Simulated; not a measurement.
The system is WC (Qusongite).

```
W C
1.0
     2.90650    0.00000    0.00000
    -1.45325    2.51710    0.00000
     0.00000    0.00000    2.83660
W C
1 1
Direct
  0.00000 0.00000 0.00000
  0.66667 0.33333 0.50000
```

Base run:

```yaml
Program: an electronic-structure code
Functional: RPBE
Potentials_or_basis: all-electron LAPW, scalar-relativistic
Cutoff: 334 eV (chosen from the basis error)
Basis_error_allowed: 0.001 eV/atom
k_mesh: 10 × 10 × 9
Occupations: fermi-dirac, width 0.05 eV
Spin: no spin polarisation
```

Its results: pressure 10.1 GPa.

Problem. After a change of settings the same cell gave: pressure -3.4 GPa. Which change was it?
A. functional from RPBE to PBEsol
B. functional from RPBE to PBE; occupations from fermi-dirac, width 0.05 eV to gaussian, width 0.018 eV
C. functional from RPBE to r2SCAN

Solution. A.

PBEsol binds more tightly than RPBE, so the same cell stands under less pressure.

Timing: 10 timed runs behind this (inputs of 2 atoms) took 21 to 36 s of wall time each (median 24 s), on one thread of various Arm Neoverse and Intel Xeon processors. The hosts were shared, and the program was a development build.
